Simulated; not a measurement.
The system is ZrSeS.

```
Zr Se S
1.0
     3.75002    0.00000    0.00000
    -1.87501    3.24762    0.00000
     0.00000    0.00000    6.23482
Zr Se S
1 1 1
Direct
  0.00000 0.00000 0.01251
  0.66667 0.33333 0.75338
  0.33333 0.66667 0.23411
```

The cell comes from a database or a generator and needn't be the stable form of this composition.

| Property | Result |
| --- | --- |
| Program | unnamed code |
| Task | single point |
| Functional | PBE |
| Potentials or basis | all-electron LAPW, scalar-relativistic |
| Cutoff | 231 eV (chosen from the basis error) |
| Basis error allowed | 0.001 eV/atom |
| k mesh | 8 × 8 × 5 |
| Occupations | fermi-dirac, width 0.05 eV |
| Spin | no spin polarisation |

On this cell: pressure 0.5 GPa; largest force 0.131 eV/Å; band gap on the k mesh 0.71 eV, indirect (least direct gap 1.27 eV).

The same run follows on a disturbed copy (atoms moved at random, drawn with an rms of 0.05 Å):

```
Zr Se S
1.0
     3.75002    0.00000    0.00000
    -1.87501    3.24762    0.00000
     0.00000    0.00000    6.23482
Zr Se S
1 1 1
Direct
  0.99001 0.97891 0.01503
  0.66344 0.33596 0.75687
  0.34047 0.66314 0.23098
```

Task: What does the disturbed cell give?

Result: The energy moves by +6.6 meV/atom; pressure 1.6 GPa; largest force 0.434 eV/Å; band gap on the k mesh 0.73 eV, indirect (least direct gap 1.28 eV).

Forces in eV/Å, atoms in the order of the input:
```
Zr   0.093  0.228 -0.070
Se   0.136 -0.147 -0.289
S   -0.229 -0.081  0.359
```

Stress tensor (GPa, compression positive):
```
 1.15  0.42 -1.10
 0.42  1.08  0.26
-1.10  0.26  2.68
```

Caveats: an odd mesh through Γ misses points on the zone boundary, where band edges often lie; this functional lacks dispersion, which binds the layers, so the pressure and a relaxed spacing across them are unreliable (some runs).

The runs don't all hold the same shells in valence.

Time and hardware: of two timed runs behind this (PBE single point; inputs of 3 atoms), the shorter took 30 s of wall time and the longer 2.1 min, on 2 threads of Arm Neoverse V1. Launch command: `dft run input.yaml --threads 2 --pin off --max-ram 6144MiB --backend cpu --events-out ev --progress --plain --runs-dir out`. The hosts were shared with other jobs. The program was a development build.
